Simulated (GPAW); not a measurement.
# Pt (P6_3/mmc) in GPAW: a series of runs, part 2 of 2

GPAW 26.7.0. The steps go on from the part before.

### 3 Relaxation of cell and atoms, PBEsol, target pressure 2 GPa, at which the enthalpy is minimised

Input file run.py:

```python
from ase import Atoms
from ase.filters import FrechetCellFilter
from ase.io import write
from ase.optimize import BFGS
from ase.units import GPa
from gpaw import GPAW, PW, setup_paths

setup_paths.insert(0, '.')

atoms = Atoms(['Pt', 'Pt'],
              cell=[[2.7606656158, 0.0, 0.0],
                    [-1.3803328079, 2.3908065546, 0.0],
                    [0.0, 0.0, 4.792134]],
              scaled_positions=[[0.3333333333, 0.6666666667, 0.25],
                                [0.6666666667, 0.3333333333, 0.75]],
              pbc=True)

calc = GPAW(mode=PW(600),
            xc='PBEsol',
            kpts={'size': (8, 8, 4), 'gamma': True},
            occupations={'name': 'fermi-dirac', 'width': 0.05},
            nbands=29,
            convergence={'density': 1e-05, 'forces': 0.0001},
            maxiter=150,
            txt='gpaw.txt')
atoms.calc = calc
opt = BFGS(FrechetCellFilter(atoms, scalar_pressure=2 * GPa), trajectory='relax.traj', logfile='-')
done = opt.run(fmax=0.02, steps=60)
calc.write('gs.gpw')
write('result.traj', atoms)
print('Converged:', done)
print('Cell:', atoms.cell.cellpar().round(4))
print('Volume:', round(atoms.get_volume(), 4))
print(atoms.get_scaled_positions().round(5))
```

Potentials or basis: PAW data sets generated in the run's folder for this functional, pw.

Started as:

```
gpaw-setup -f PBEsol Pt
OMP_NUM_THREADS=1 python run.py
```

gpaw.txt:

```text
__  _  _
 | _ |_)|_||  |
 |__||  | ||/\| - 26.7.0

Input parameters:
  mode=PW(ecut=600.0),
  convergence={'density': 1e-05, 'forces': 0.0001},
  kpts=MonkhorstPack(size=(8, 8, 4), gamma=True),
  maxiter=150,
  nbands=29,
  occupations=Occupations(name='fermi-dirac', width=0.05),
  xc=XC(name='PBEsol')

Diagonalizing LCAO Hamiltonian
Converting LCAO to pw mode

          Pt

        Pt

Atoms  # Å, Bohr magnetons
|   | symbol |         x |        y |        z |    initial magnetic moments |
|---|--------|-----------|----------|----------|-----------------------------|
| 0 |     Pt | -0.000000 | 1.593871 | 1.198033 | ( 0.0000,  0.0000,  0.0000) |
| 1 |     Pt |  1.380333 | 0.796936 | 3.594100 | ( 0.0000,  0.0000,  0.0000) |

Unit cell  # Å
| periodic |         x |        y |        z |  lengths |     angles |
|----------|-----------|----------|----------|----------|------------|
|      yes |  2.760666 | 0.000000 | 0.000000 | 2.760666 |  90.000000 |
|      yes | -1.380333 | 2.390807 | 0.000000 | 2.760666 |  90.000000 |
|      yes |  0.000000 | 0.000000 | 4.792134 | 4.792134 | 120.000000 |

Number of symmetries: 12
Symmetry operations  # r_c * U_cc + t_c -> r_c
|    | kind |            matrix            |
|----|------|------------------------------|
|  0 |  σ   |  1, 1, 0,  0,-1, 0,  0, 0, 1 |
|  1 |  S6  |  1, 1, 0, -1, 0, 0,  0, 0,-1 |
|  2 |  E   |  1, 0, 0,  0, 1, 0,  0, 0, 1 |
|  3 |  C2  |  1, 0, 0, -1,-1, 0,  0, 0,-1 |
|  4 |  C2  |  0, 1, 0,  1, 0, 0,  0, 0,-1 |
|  5 |  C3  |  0, 1, 0, -1,-1, 0,  0, 0, 1 |
|  6 |  S6  |  0,-1, 0,  1, 1, 0,  0, 0,-1 |
|  7 |  σ   |  0,-1, 0, -1, 0, 0,  0, 0, 1 |
|  8 |  σ   | -1, 0, 0,  1, 1, 0,  0, 0, 1 |
[... 170 lines left out ...]
No gap
No difference between direct/indirect transitions

Stress tensor  # eV/Ang^3
|         x |         y |        z |
|-----------|-----------|----------|
|  0.059628 | -0.000000 | 0.000000 |
| -0.000000 |  0.059628 | 0.000000 |
|  0.000000 |  0.000000 | 0.078327 |

Forces  # eV/Ang
|        x |        y |        z |
|----------|----------|----------|
|  0.00000 |  0.00000 |  0.00000 |  # Pt   0
| -0.00000 | -0.00000 | -0.00000 |  # Pt   1
[... 205 lines left out ...]
Stress tensor  # eV/Ang^3
|        x |        y |        z |
|----------|----------|----------|
| 0.019058 | 0.000000 | 0.000000 |
| 0.000000 | 0.019058 | 0.000000 |
| 0.000000 | 0.000000 | 0.043001 |

Forces  # eV/Ang
|        x |       y |        z |
|----------|---------|----------|
| -0.00000 | 0.00000 | -0.00004 |  # Pt   0
| -0.00000 | 0.00000 |  0.00004 |  # Pt   1

Interpolating wave functions to new cell

          Pt
[... 437 lines left out ...]
Atoms  # Å, Bohr magnetons
|   | symbol |         x |        y |        z |    initial magnetic moments |
|---|--------|-----------|----------|----------|-----------------------------|
| 0 |     Pt | -0.000000 | 1.579075 | 1.159686 | ( 0.0000,  0.0000,  0.0000) |
| 1 |     Pt |  1.367519 | 0.789538 | 3.479062 | ( 0.0000,  0.0000,  0.0000) |

Unit cell  # Å
| periodic |         x |        y |        z |  lengths |     angles |
|----------|-----------|----------|----------|----------|------------|
|      yes |  2.735039 | 0.000000 | 0.000000 | 2.735039 |  90.000000 |
|      yes | -1.367519 | 2.368613 | 0.000000 | 2.735039 |  90.000000 |
|      yes |  0.000000 | 0.000000 | 4.638748 | 4.638748 | 120.000000 |

Number of symmetries: 12
Symmetry operations  # r_c * U_cc + t_c -> r_c
|    | kind |            matrix            |
|----|------|------------------------------|
|  0 |  σ   |  1, 1, 0,  0,-1, 0,  0, 0, 1 |
|  1 |  S6  |  1, 1, 0, -1, 0, 0,  0, 0,-1 |
|  2 |  E   |  1, 0, 0,  0, 1, 0,  0, 0, 1 |
|  3 |  C2  |  1, 0, 0, -1,-1, 0,  0, 0,-1 |
|  4 |  C2  |  0, 1, 0,  1, 0, 0,  0, 0,-1 |
|  5 |  C3  |  0, 1, 0, -1,-1, 0,  0, 0, 1 |
|  6 |  S6  |  0,-1, 0,  1, 1, 0,  0, 0,-1 |
|  7 |  σ   |  0,-1, 0, -1, 0, 0,  0, 0, 1 |
|  8 |  σ   | -1, 0, 0,  1, 1, 0,  0, 0, 1 |
[... 171 lines left out ...]
Stress tensor  # eV/Ang^3
|         x |         y |         z |
|-----------|-----------|-----------|
| -0.012061 |  0.000000 |  0.000000 |
|  0.000000 | -0.012061 |  0.000000 |
|  0.000000 |  0.000000 | -0.010718 |

Forces  # eV/Ang
|        x |       y |        z |
|----------|---------|----------|
| -0.00000 | 0.00000 |  0.00002 |  # Pt   0
|  0.00000 | 0.00000 | -0.00002 |  # Pt   1

Interpolating wave functions to new cell

          Pt

        Pt

Atoms  # Å, Bohr magnetons
|   | symbol |         x |        y |        z |    initial magnetic moments |
|---|--------|-----------|----------|----------|-----------------------------|
| 0 |     Pt | -0.000000 | 1.579348 | 1.158742 | ( 0.0000,  0.0000,  0.0000) |
| 1 |     Pt |  1.367756 | 0.789674 | 3.476231 | ( 0.0000,  0.0000,  0.0000) |

Unit cell  # Å
| periodic |         x |         y |        z |  lengths |     angles |
|----------|-----------|-----------|----------|----------|------------|
|      yes |  2.735512 | -0.000000 | 0.000000 | 2.735512 |  90.000000 |
|      yes | -1.367756 |  2.369023 | 0.000000 | 2.735512 |  90.000000 |
|      yes |  0.000000 |  0.000000 | 4.634973 | 4.634973 | 120.000000 |

Number of symmetries: 12
Symmetry operations  # r_c * U_cc + t_c -> r_c
|    | kind |            matrix            |
|----|------|------------------------------|
|  0 |  σ   |  1, 1, 0,  0,-1, 0,  0, 0, 1 |
|  1 |  S6  |  1, 1, 0, -1, 0, 0,  0, 0,-1 |
|  2 |  E   |  1, 0, 0,  0, 1, 0,  0, 0, 1 |
|  3 |  C2  |  1, 0, 0, -1,-1, 0,  0, 0,-1 |
|  4 |  C2  |  0, 1, 0,  1, 0, 0,  0, 0,-1 |
|  5 |  C3  |  0, 1, 0, -1,-1, 0,  0, 0, 1 |
|  6 |  S6  |  0,-1, 0,  1, 1, 0,  0, 0,-1 |
|  7 |  σ   |  0,-1, 0, -1, 0, 0,  0, 0, 1 |
|  8 |  σ   | -1, 0, 0,  1, 1, 0,  0, 0, 1 |
[... 176 lines left out ...]
Forces  # eV/Ang
|        x |        y |        z |
|----------|----------|----------|
|  0.00000 | -0.00000 | -0.00002 |  # Pt   0
| -0.00000 |  0.00000 |  0.00002 |  # Pt   1

# Writing to gs.gpw (mode='')
```

stdout:

```text
Step          Energy          fmax
BFGS:    0      -14.003813        1.436123
BFGS:    1      -14.053866        0.854467
BFGS:    2      -14.070747        0.204311
BFGS:    3      -14.072048        0.165841
BFGS:    4      -14.074975        0.026526
BFGS:    5      -14.074992        0.002228
Converged: True
Cell: [  2.7355   2.7355   4.635   90.      90.     120.    ]
Volume: 30.0369
[[0.33333 0.66667 0.25   ]
 [0.66667 0.33333 0.75   ]]
```

What came out:

- Free energy: -14.4499 eV
- Relaxed volume: 15.02 Å³/atom
- Relaxed cell: a = 2.736 Å, b = 2.736 Å, c = 4.635 Å, α = 90.00°, β = 90.00°, γ = 120.00°
- Space group after relaxing (to 0.05 Å): P6_3/mmc (No. 194)
- Energy change on relaxing (the enthalpy is what falls): -26.0 meV/atom
- Ionic steps: 6
- Pressure after relaxing: 2.0 GPa
- Band gap on the k mesh: none (metal or under the smearing width)

Step by step:
```tsv
step	energy change (eV)	largest force (eV/Å)	pressure (GPa)	volume (Å³)
1	0.0000	0.0000	-10.55	31.63
2	-0.0403	0.0000	-4.33	30.80
3	-0.0475	0.0000	2.87	29.98
4	-0.0492	0.0000	2.43	30.02
5	-0.0522	0.0000	1.86	30.05
6	-0.0521	0.0000	1.98	30.04
```

Final structure:
```cif
data_structure
_symmetry_space_group_name_H-M 'P 1'
_symmetry_Int_Tables_number 1
_cell_length_a 2.7355
_cell_length_b 2.7355
_cell_length_c 4.6350
_cell_angle_alpha 90.000
_cell_angle_beta 90.000
_cell_angle_gamma 120.000
_cell_volume 30.04
loop_
_atom_site_label
_atom_site_type_symbol
_atom_site_fract_x
_atom_site_fract_y
_atom_site_fract_z
_atom_site_occupancy
Pt1 Pt 0.33333 0.66667 0.25000 1
Pt2 Pt 0.66667 0.33333 0.75000 1
```

Caveat: the real-space grid changes only in steps as the cell moves. Spin-orbit coupling is left out, which matters for the levels of Pt.
